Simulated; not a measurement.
## SiO$_{2}$: the gap under pressure

SiO$_{2}$, I-42d, a = 5.026 Å, c = 7.372 Å. This isn't the usual stable structure of the compound. The program: PBE, PAW, 420 eV, Γ-centred 6×6×6 mesh on 6 atoms, Gaussian smearing 0.02 eV; no spin polarisation. Cell and atoms are relaxed at each pressure, and no other structure is tried, so the rows at high pressure may lie past a change of phase. The gap is sought over the whole zone. The pressures are the targets, met within 0.04 GPa.

| P (GPa) | gap y (eV) |
| --- | --- |
| -3.0 | ? |
| 0.0 | 5.738 |
| 3.0 | 6.098 |
| 8.0 | 6.338 |
| 15.0 | 6.358 |
| 30.0 | 6.444 |
| 60.0 | 5.988 |

Question: Fit y = E0 + αP + βP² to the other rows and predict the missing gap.

Answer: Least squares on the rows shown. y = 5.9024 + 0.040511 P − 0.00065642 P². So α = 40.5 meV/GPa, but the rows at 0 and 3 GPa alone give 120 meV/GPa, so the parabola doesn't give the slope at zero pressure. With a term in P³ added, the coefficient of P becomes 0.07526, 86 % more, which shows how far this figure hangs on the form. At P = -3.0 the fit asked for gives 5.775 eV. The run gave 5.266 eV, so the fit is 0.509 eV too high, 43 % of the span of the series, against an rms of 0.103 eV on the fitted rows. The row lies outside the fitted range. With a term in P³ added, a fit to the same known rows predicts 5.565 eV, which recovers part of the miss; the known rows don't hold the rest. The records add, with no proof that it causes the miss: the volume changes by 12 % between this run and its neighbour, so the pressure is a poor measure of the compression there.

The mesh isn't the same in all rows (6×6×6, 8×8×8, 10×10×10). Semilocal functionals give gaps under the measured ones; changes of the gap mostly carry over better.

Run times: 14 of the runs behind this (inputs of 6 atoms) took 12 s to 2.3 min of wall time each (median 23 s), on 1 to 4 threads of Arm Neoverse V1. Among them: PBE cell relaxation, 15 s on 4 threads. Launch command of the longest: `dft run input.yaml --threads 1 --pin off --max-ram 2560MiB --backend cpu --events-out ev --progress --plain --runs-dir out`. The hosts were shared, and the program was a development build.
